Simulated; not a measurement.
Cs₂PtBr₆ in 5 trial structures

Cs₂PtBr₆ was placed in 5 structures, taken from a database of computed structures, borrowed from other compounds or built from prototypes, and relaxed with PBEsol and then r2SCAN+rVV10 in a plane-wave code, symmetry kept. Energies are static, from a final single point; gaps are the least over its mesh and special points. Computed values for non-magnetic cells; some structures come from databases, others from prototypes and may be hypothetical.

```
                        start  ends in  volume (Å³/atom)  energy, r2SCAN+rVV10 (meV/atom)  gap, r2SCAN+rVV10 (eV)  shaken (PBEsol)
        Nd2SO6 type (No. 121)    I-42m             46.93                              469                    0.44       not tested
        K2TiF6 type (No. 164)    P-3m1             33.12                               49                    1.59       not tested
       Li2ZrF6 type (No. 162)    P-31m             40.10                              211                    1.83       not tested
database cell Fm-3m (9 atoms)    Fm-3m             33.00                                0                    1.45       not tested
        K2ReF6 type (No. 164)    P-3m1             33.12                               49                    1.59       not tested
```
Energies count from the lowest cell; the last column tells what a randomly displaced small cell does when relaxed without symmetry, which tests only the distortions that fit it.

Of the symmetric cells the lowest is the one started from database cell Fm-3m (9 atoms), which ends in Fm-3m (No. 225), 49 meV an atom below the next (K2ReF6 type (No. 164)). Other structures, not tried here, could lie lower.

The start from K2TiF6 type (No. 164) relaxes into the same structure as K2ReF6 type (No. 164).

The cells in order of energy (the first three):
- database cell Fm-3m (9 atoms): Fm-3m, 33.00 Å³ an atom. Cs has 12 Br at 3.75 Å; Pt has 6 Br at 2.49 Å; Br has 1 Pt at 2.49 Å and 4 Cs at 3.75 Å.
- K2ReF6 type (No. 164): P-3m1, 33.12 Å³ an atom. Around Cs lie 12 Br at 3.70–3.96 Å; around Pt lie 6 Br at 2.49 Å; around Br lie 1 Pt at 2.49 Å and 4 Cs at 3.70–3.96 Å.
- Li2ZrF6 type (No. 162): P-31m, 40.10 Å³ an atom. Cs is surrounded by 6 Br at 3.55 Å; Pt is surrounded by 6 Br at 2.48 Å; Br is surrounded by 1 Pt at 2.48 Å and 2 Cs at 3.55 Å.

The lowest symmetric cell:
```
CELL_PARAMETERS angstrom
0.00000 5.29563 5.29563
5.29563 0.00000 5.29563
5.29563 5.29563 0.00000
ATOMIC_POSITIONS crystal
Cs 0.75000 0.75000 0.75000
Cs 0.25000 0.25000 0.25000
Pt 0.00000 0.00000 0.00000
Br 0.76480 0.23520 0.76480
Br 0.23520 0.23520 0.76480
Br 0.76480 0.76480 0.23520
Br 0.23520 0.76480 0.23520
Br 0.23520 0.76480 0.76480
Br 0.76480 0.23520 0.23520
```

Spin-orbit coupling is left out, which matters wherever the heavy atoms make up the band edges.

Wall times with 9 atoms in the input: r2SCAN+rVV10 single point (5 runs), 27 to 61 s each; PBEsol relaxation (5 runs), 19 s to 3.3 min each; r2SCAN+rVV10 relaxation (5 runs), 57 s to 6.3 min each. They ran on 4 threads of various AMD EPYC and Intel Xeon processors. Launch command: `dft run input.yaml --threads 4 --pin off --max-ram 4608MiB --backend cpu --events-out ev --progress --plain --runs-dir out`. This isn't a like-for-like benchmark. The hosts were shared with other jobs. The program was a development build.
